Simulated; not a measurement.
## LuGeIr: vacancy hop by nudged elastic band

The command:

```bash
dft run input.yaml --threads 4 --pin off --max-ram 8192MiB --backend cpu --events-out ev --progress --plain --runs-dir out
```

Input:

```yaml
crystal:
  lattice:
    - [6.626733, 0.0, 0.0]
    - [0.0, 8.334746, 0.0]
    - [0.0, 0.0, 7.482723]
  atoms:
    - { symbol: Ir, position: [0.33896086, 0.12235004, 0.43812712] }
    - { symbol: Ir, position: [0.15447836, 0.37748548, 0.93569365] }
    - { symbol: Ir, position: [0.83812244, 0.13023248, 0.06564569] }
    - { symbol: Ir, position: [0.66347292, 0.37490546, 0.56060221] }
    - { symbol: Lu, position: [0.98525914, 0.12933739, 0.6875809] }
    - { symbol: Lu, position: [0.50602735, 0.37692145, 0.18987977] }
    - { symbol: Lu, position: [0.49077037, 0.12312403, 0.80958911] }
    - { symbol: Lu, position: [0.00817995, 0.3771977, 0.30770339] }
    - { symbol: Ge, position: [0.21527261, 0.12355318, 0.11301663] }
    - { symbol: Ge, position: [0.28701636, 0.37362244, 0.61122863] }
    - { symbol: Ge, position: [0.70802727, 0.1272699, 0.38277335] }
    - { symbol: Ge, position: [0.78805244, 0.37497417, 0.88443661] }
    - { symbol: Ir, position: [0.33804789, 0.6269363, 0.43493935] }
    - { symbol: Ir, position: [0.16158844, 0.87644375, 0.94099448] }
    - { symbol: Ir, position: [0.83824676, 0.62674962, 0.06000591] }
    - { symbol: Ir, position: [0.66451445, 0.8752106, 0.56198833] }
    - { symbol: Lu, position: [0.9932445, 0.62638048, 0.69038902] }
    - { symbol: Lu, position: [0.49040444, 0.62151149, 0.81038919] }
    - { symbol: Lu, position: [0.00956331, 0.87540877, 0.30778353] }
    - { symbol: Ge, position: [0.2111661, 0.62295347, 0.11477173] }
    - { symbol: Ge, position: [0.28720597, 0.87731994, 0.61325676] }
    - { symbol: Ge, position: [0.71332659, 0.6286713, 0.38389272] }
    - { symbol: Ge, position: [0.78624696, 0.87372813, 0.88847262] }
kpoints:
  mp_grid: { grid: [2, 2, 2] }
magnetization:
  spin_polarized: false
scf:
  occupations: { method: fermi_dirac, width: 0.1 }
hamiltonian:
  pseudopotentials: { kind: paw }
  xc: pbesol
basis:
  ecutwfc: 420
neb:
  images: 3
  relax_end_points: true
  climbing: true
  f_tol: 0.05
  max_iterations: 40
  order_check: false
  final_atoms:
    - { symbol: Ir, position: [0.33896086, 0.12235004, 0.43812712] }
    - { symbol: Ir, position: [0.15447836, 0.37748548, 0.93569365] }
    - { symbol: Ir, position: [0.83812244, 0.13023248, 0.06564569] }
    - { symbol: Ir, position: [0.66347292, 0.37490546, 0.56060221] }
    - { symbol: Lu, position: [0.98525914, 0.12933739, 0.6875809] }
    - { symbol: Lu, position: [0.50602735, 0.37692145, 0.18987977] }
    - { symbol: Lu, position: [0.49077037, 0.12312403, 0.80958911] }
    - { symbol: Lu, position: [0.00817995, 0.3771977, 0.30770339] }
    - { symbol: Ge, position: [0.21527261, 0.12355318, 0.11301663] }
    - { symbol: Ge, position: [0.28701636, 0.37362244, 0.61122863] }
    - { symbol: Ge, position: [0.70802727, 0.1272699, 0.38277335] }
    - { symbol: Ge, position: [0.78805244, 0.37497417, 0.88443661] }
    - { symbol: Ir, position: [0.33804789, 0.6269363, 0.43493935] }
    - { symbol: Ir, position: [0.16158844, 0.87644375, 0.94099448] }
    - { symbol: Ir, position: [0.83824676, 0.62674962, 0.06000591] }
    - { symbol: Ir, position: [0.66451445, 0.8752106, 0.56198833] }
    - { symbol: Lu, position: [0.9932445, 0.62638048, 0.69038902] }
    - { symbol: Lu, position: [0.5069093, 0.86984585, 1.18913745] }
    - { symbol: Lu, position: [0.00956331, 0.87540877, 0.30778353] }
    - { symbol: Ge, position: [0.2111661, 0.62295347, 0.11477173] }
    - { symbol: Ge, position: [0.28720597, 0.87731994, 0.61325676] }
    - { symbol: Ge, position: [0.71332659, 0.6286713, 0.38389272] }
    - { symbol: Ge, position: [0.78624696, 0.87372813, 0.88847262] }
```

Origin of the cell: a database entry, scaled a little.

The cell is 1×2×1 cells of LuGeIr with one Lu taken out; atom 18 (Lu) hops into the empty site, 3.51 Å away before the end points are relaxed. All atoms were shaken by about 0.02 Å first.

Output (shortened):

```
SCF iter   1: F=—  HF=-230719.397480 eV  Δρ=4.25e-3  dr2=9.25e-2  defer=87
SCF iter   2: F=—  HF=-230719.378760 eV  Δρ=2.61e-3  dr2=2.55e-2  defer=149
SCF iter   3: F=—  HF=-230719.367041 eV  Δρ=1.23e-3  dr2=4.30e-3  defer=149
[… 2 lines left out …]
SCF iter   6: F=—  HF=-230719.362412 eV  Δρ=2.61e-5  dr2=2.22e-6  defer=143
SCF iter   7: F=—  HF=-230719.362412 eV  Δρ=1.27e-5  dr2=4.49e-7  defer=143
SCF iter   8: F=-230719.362412 eV  HF=-230719.362412 eV  Δρ=4.60e-6  dr2=5.15e-8
NEB iter   1: max|band force component| = 4.995e0 eV/Å  barrier→ = 4.6536 eV  barrier← = 4.6536 eV  Δτ_max = 0.2000 Å  (47 SCF iters)
NEB iter   2: max|band force component| = 1.173e0 eV/Å  barrier→ = 2.9361 eV  barrier← = 2.9361 eV  Δτ_max = 0.1706 Å  (29 SCF iters)
NEB iter   3: max|band force component| = 5.716e-1 eV/Å  barrier→ = 2.5122 eV  barrier← = 2.5122 eV  Δτ_max = 0.1116 Å  (27 SCF iters)
NEB iter   4: max|band force component| = 1.924e-1 eV/Å  barrier→ = 2.4011 eV  barrier← = 2.4011 eV  CI = image 2  Δτ_max = 0.0275 Å  (27 SCF iters)
NEB iter   5: max|band force component| = 9.829e-2 eV/Å  barrier→ = 2.3785 eV  barrier← = 2.3785 eV  CI = image 2  Δτ_max = 0.0083 Å  (24 SCF iters)
NEB iter   6: max|band force component| = 1.683e-2 eV/Å  barrier→ = 2.3765 eV  barrier← = 2.3765 eV  CI = image 2  Δτ_max = 0.0000 Å  (21 SCF iters)
--- NEB band (5 images, 6 band iterations, 175 SCF iterations, 86 more in tests of the images' electronic states and relaxations of end points) ---
  forward barrier  = 2.376485 eV
  backward barrier = 2.376493 eV
  lagrangian_above_aufbau_ev (what the smearing adds, to first order; not taken off the barriers): saddle image -0.158749 eV, end points -0.186958 and -0.186866 eV
  climbing image's point = of an order that was not read
  energies are F+E_penalty+E_count in eV, relative to image 0
  image     s (Å)  Δ vs image 0  max|band force component| (eV/Å)
      0    0.0000      0.000000                                 —
      1    0.9891      0.985491                          1.683e-2
  *   2    1.9782      2.376485                          1.513e-2
      3    2.9669      0.986228                          1.676e-2
      4    3.9556     -0.000008                                 —
```

The converged band:

| image | path over all atoms (Å) | ΔF (eV) | Lu x | y | z (Å) |
| --- | --- | --- | --- | --- | --- |
| 0 | 0.00 | 0.000 | 3.23 | 5.23 | 6.11 |
| 1 | 0.99 | 0.985 | 3.21 | 5.69 | 6.71 |
| 2 | 1.98 | 2.376 | 3.31 | 6.26 | 7.48 |
| 3 | 2.97 | 0.986 | 3.41 | 6.83 | 8.24 |
| 4 | 3.96 | 0.000 | 3.39 | 7.28 | 8.84 |

Highest image (2), forces in eV/Å:

```xyz
23
Lattice="6.627 0.000 0.000 0.000 8.335 0.000 0.000 0.000 7.483" Properties=species:S:1:pos:R:3:forces:R:3 pbc="T T T" image=2
Ir    2.141    1.106    3.345   -0.013   -0.010    0.002
Ir    1.072    3.072    7.038    0.007   -0.007   -0.008
Ir    5.547    1.107    0.433   -0.007    0.007    0.008
Ir    4.477    3.073    4.126    0.013    0.010   -0.002
Lu    6.603    1.238    5.122    0.000    0.005    0.014
Lu    3.347    3.088    1.423   -0.008    0.001   -0.006
Lu    3.272    1.092    6.049    0.008   -0.001    0.006
Lu    0.015    2.941    2.349    0.000   -0.005   -0.014
Ge    1.490    0.965    0.862    0.006   -0.007   -0.007
Ge    2.056    3.300    4.710   -0.004    0.008   -0.002
Ge    4.563    0.879    2.761    0.004   -0.008    0.001
Ge    5.129    3.215    6.609   -0.006    0.007    0.007
Ir    2.305    5.304    3.331    0.007    0.010    0.001
Ir    0.941    7.313    7.074    0.001   -0.003   -0.002
Ir    5.677    5.201    0.397   -0.001    0.003    0.002
Ir    4.313    7.210    4.140   -0.007   -0.010   -0.001
Lu    6.505    5.164    5.080    0.003   -0.009    0.004
Lu    3.309    6.257    7.477    0.000    0.000    0.000
Lu    0.113    7.350    2.391   -0.002    0.009   -0.004
Ge    1.292    5.073    1.110    0.014    0.015    0.003
Ge    1.911    7.268    4.763    0.000   -0.002    0.005
Ge    4.707    5.246    2.709    0.000    0.002   -0.005
Ge    5.327    7.441    6.361   -0.014   -0.015   -0.003
```

Barrier of this path: 2.38 eV forwards, 2.38 eV backwards, after 6 band iterations.

Caveats: no moments, though an odd count or open d shells may carry them; no spin-orbit coupling, though heavy elements are present; the k mesh is coarse if the cell is a metal; a small cell with a neutral vacancy and no spin, whose shape can make like sites unlike; the cell is held at a rescaled volume, and strain moves barriers; the hop was drawn among near neighbours and need not be the easiest path; few images and a loose tolerance, and neither the top nor the ends were tested for their order.

The run took 15 min on 4 threads of Arm Neoverse V1, on a shared host, peak memory 3.7 GiB, from the program's own first density.
